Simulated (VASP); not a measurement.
Crystal: ErS.

```
Er S
1.0
     0.00000    2.72100    2.72100
     2.72100    0.00000    2.72100
     2.72100    2.72100    0.00000
Er S
1 1
Direct
  0.00000 0.00000 0.00000
  0.50000 0.50000 0.50000
```

| Property | Result |
| --- | --- |
| Program | VASP 6.6.1 |
| Task | relaxation of cell and atoms |
| Functional | PBE |
| Potentials or basis | VASP PAW PBE potentials, release 64 (Er, S) |
| Cutoff | 600 eV |
| k mesh | 6 × 6 × 6 |
| Occupations | fermi-dirac, width 0.05 eV |
| Spin | collinear spin, ferromagnetic start |
| Starting moments | [3.0, 0.0] μB |

At the start: pressure 5.8 GPa; volume 20.15 Å³/atom.

Problem. Where does the relaxation end?

Solution. Over 3 steps the energy falls by 25.0 meV/atom and the volume is 21.64 Å³/atom (+7.4 %); space group Fm-3m (No. 225, to 0.05 Å); moment 2.30 μB per cell.

The path:
```
step  energy change (eV)  largest force (eV/Å)  pressure (GPa)  volume (Å³)
   1              0.0000                0.0000            5.76        40.29
   2             -0.0415                0.0000           -1.81        44.66
   3             -0.0500                0.0000           -0.01        43.29
```

Final structure:
```
CELL_PARAMETERS angstrom
0.00000 2.78680 2.78680
2.78680 0.00000 2.78680
2.78680 2.78680 0.00000
ATOMIC_POSITIONS crystal
Er 0.00000 0.00000 0.00000
S 0.50000 0.50000 0.50000
```

Caveat: the magnetic or orbital state may not be the lowest; without U or exact exchange the f levels are misplaced, which can close gaps and shift moments and volumes.

Timing: the PBE cell relaxation behind this (2 atoms in its input) took 4.2 min on one MPI rank of Intel Xeon Platinum 8375C (Ice Lake). Command: `mpirun -np 1 vasp_std > vasp.out`. The host was shared with other jobs, which can slow a run.
